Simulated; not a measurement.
Input and command of a calculation (plane waves; scalar-relativistic PAW potentials unless the input names others):

```yaml
crystal:
  lattice:
    - [2.9258755413, 0.0, 0.0]
    - [0.0, 2.9258755413, 0.0]
    - [0.0, 0.0, 3.0466961962]
  atoms:
    - { symbol: Ti, position: [0.0, 0.0, 0.0] }
    - { symbol: Co, position: [0.5, 0.5, 0.5], spin: 1.09 }
basis:
  ecutwfc: 420
kpoints:
  mp_grid: { grid: [18, 18, 18] }
hamiltonian:
  xc: pbe
scf:
  occupations: { method: gaussian, width: 0.1 }
  max_iter: 60
output:
  forces: true
  eigenvalues: true
  stress: true
magnetization:
  spin_polarized: "yes please"
```

```bash
dft run input.yaml --threads 1 --pin off --max-ram 2560MiB --backend cpu --events-out ev --progress --plain --runs-dir out
```

Q: What will the program do with this input?

A: The program refuses it, because of a value of the wrong type (magnetization.spin_polarized: true → "yes please"). With the sound run's settings it is accepted.

Abridged log:
```
Error: YAML parse error: error: line 23 column 19: invalid boolean (strict mode expects true/false)
  --> <input>:23:19
   |
21 |   stress: true
22 | magnetization:
23 |   spin_polarized: "yes please"
   |                   ^ invalid boolean (strict mode expects true/false)
```